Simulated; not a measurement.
Crystal: NiO2.

```
CELL_PARAMETERS angstrom
2.79878 0.00000 0.00000
-1.39939 2.42382 0.00000
0.00000 0.00000 4.61827
ATOMIC_POSITIONS crystal
Ni 0.00000 0.00000 0.50000
O 0.33333 0.66667 0.29396
O 0.66667 0.33333 0.70604
```

The cell comes from a database or a generator and needn't be the stable form of this composition.

Base run:

```yaml
Program: an electronic-structure code
Functional: PBE
Potentials_or_basis: built-in PAW
Cutoff: "420 eV (not typed: the program's choice for these potentials)"
k_mesh: 9 × 9 × 5
Occupations: fermi-dirac, width 0.05 eV
Spin: collinear spin, ferromagnetic start
Starting_moments: "[1.2, 0.0, 0.0] μB"
Fixed_moment: 1.2 μB
```

Its results: pressure 9.7 GPa; site moments Ni +0.69; O +0.22 μB; largest force 0.263 eV/Å.

Q: The run is repeated on the same cell with these changes: fixed moment from 1.2 μB to 0.5 μB; moments at the start from [1.2, 0.0, 0.0] to [0.5, 0.0, 0.0]. What comes out?

A: Pressure 5.2 GPa; site moments Ni +0.30; O +0.08 μB; largest force 0.051 eV/Å.

Caveats: the total moment is fixed, so each spin has its own Fermi level; a cell with one magnetic atom can't hold antiferromagnetic order, which such compounds often take; the thresholds are loose for stress.

Time and hardware: of two timed runs behind this (PBE single point; inputs of 3 atoms), the shorter needed 2.2 s of wall time and the longer 2.3 s, on 2 threads of Intel Xeon 6975P-C (Granite Rapids). The hosts were shared with other jobs. The program was a development build.
